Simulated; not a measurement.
The calculation used an electronic-structure code, DFT PBE, scalar-relativistic, plane waves, PAW. Settings: cutoff 420 eV, Γ-centred meshes spaced at most about 0.3 Å⁻¹, and about 0.25 Å⁻¹ or finer for metals (2π included), Gaussian smearing. No spin polarisation.

These are static total energies at zero pressure.

Question: Order these relaxed structures of Bi2S3 by energy, lowest first, with the energy over the lowest of them.
A.

```xyz
10
Lattice="6.6611 0.0000 0.0000 0.0000 6.6611 0.0000 0.0000 0.0000 6.6611" Properties=species:S:1:pos:R:3 pbc="T T T"
Bi    1.6653    1.6653    1.6653
Bi    1.6653    4.9958    4.9958
Bi    4.9958    4.9958    1.6653
Bi    4.9958    1.6653    4.9958
S     0.0000    3.3305    3.3305
S     0.0000    3.3305    0.0000
S     3.3305    0.0000    3.3305
S     0.0000    0.0000    3.3305
S     3.3305    0.0000    0.0000
S     3.3305    3.3305    0.0000
```

B.

```xyz
5
Lattice="3.5873 2.0711 3.4166 -3.5873 2.0711 3.4166 0.0000 -4.1422 3.4166" Properties=species:S:1:pos:R:3 pbc="T T T"
Bi    0.0000    0.0000    3.3188
Bi    0.0000    0.0000    6.9309
S     1.0195   -1.7659    5.1249
S     1.0195    1.7659    5.1249
S    -2.0391    0.0000    5.1249
```

C.

```xyz
5
Lattice="4.0558 0.0000 0.0000 -2.0279 3.5124 0.0000 0.0000 0.0000 10.4018" Properties=species:S:1:pos:R:3 pbc="T T T"
Bi    0.0000    2.3416    1.8789
Bi    2.0279    1.1708    8.5229
S     0.0000    2.3416    7.0876
S     2.0279    1.1708    3.3142
S     0.0000    0.0000    0.0000
```

Answer: C (0 meV/atom), B (132 meV/atom), A (326 meV/atom). Forms: C P-3m1; B R32; A Pn-3m. Counting S atoms around Bi (those within 1.25 times the shortest such distance or 1.15 times the sum of covalent radii; a plus sign parts nearer from farther groups): C has Bi 3+3; B has Bi 3+3; A has Bi 6. All come from invented guesses. The lowest form computed isn't among them: it has space group Pnma (No. 62), 26.6 Å³/atom, is reached from a Materials Project cell and lies 4 meV/atom below the best shown.

No dispersion correction is applied, so the spacing and binding between layers, chains or molecules are poorly described (P-3m1), and this can change margins and order among such cells. These runs have no spin–orbit coupling, which can matter for Bi. Cells relaxed within their symmetry can be saddle points. Some types were kept out of the candidates beforehand, so the set may lack a known form.
